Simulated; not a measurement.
Level of theory: DFT PBE, scalar-relativistic, plane waves, PAW, and for the lanthanide a 4f-in-core norm-conserving potential. All cells share a 690 eV cutoff and Γ-centred k meshes spaced about 0.3 Å⁻¹ or finer (0.25 for metals, 2π included). No spin polarisation.

Temperature and zero-point effects are left out.

Two relaxed structures of TbGa2:

A.

```
Tb Ga
1.0
     2.62748    1.51697    2.84648
    -2.62748    1.51697    2.84648
     0.00000   -3.03395    2.84648
Tb Ga
1 2
Direct
  0.50000 0.50000 0.50000
  0.14838 0.14838 0.14838
  0.85162 0.85162 0.85162
```

B.

```
Tb Ga
1.0
     4.22027    0.00000    0.00000
    -2.11013    3.65486    0.00000
     0.00000    0.00000    4.09396
Tb Ga
1 2
Direct
  0.00000 0.00000 0.00000
  0.66667 0.33333 0.50000
  0.33333 0.66667 0.50000
```

Problem. Which would you expect to be lower, and how large is the difference?

Solution. B is lower, by 0.34 eV/atom. A has space group R-3m (No. 166), 22.7 Å³/atom and no gap on its mesh; B has the AlB2 type, space group P6/mmm (No. 191), 21.0 Å³/atom and no gap. Counting all near atoms (those within 1.25 times the shortest distance at each site; a plus sign parts nearer from farther groups), A has Tb 8, Ga 1+7 and B has Tb 12, Ga 3. The denser one is the lower, and pressure would at first widen the difference. In A, around Tb lie 8 Ga at 3.00–3.04 Å, 6 Ga at 4.05 Å and 6 Tb at 4.16 Å; around Ga lie 1 Ga at 2.53 Å, 4 Tb at 3.00–3.04 Å and 3 Ga at 3.05 Å. In B, around Tb lie 12 Ga at 3.18 Å and 8 Tb at 4.09–4.22 Å; Ga has 3 Ga at 2.44 Å and 6 Tb at 3.18 Å. Both come from trial cells of a structure search. B has the structure into which a cell as deposited in COD relaxes.

With atoms moved at random, B came back. A had no clear such test and can be a saddle point.

The lanthanide is trivalent by construction, without f bands, f moments or other valences.

Wall times, where recorded: PBE cell relaxation (4 runs, 3 atoms), 43 s to 1.8 min each on one thread; PBE phonon run, 4.4 min on 3 threads. They ran on Intel Xeon 6975P-C (Granite Rapids). Launch command of the longest: `dft run input.yaml --threads 3 --pin off --max-ram 8448MiB --backend cpu --events-out ev --progress --plain --runs-dir out`. Each time covers all that its run computed. The hosts were shared, so the times are rough. The program was a development build.
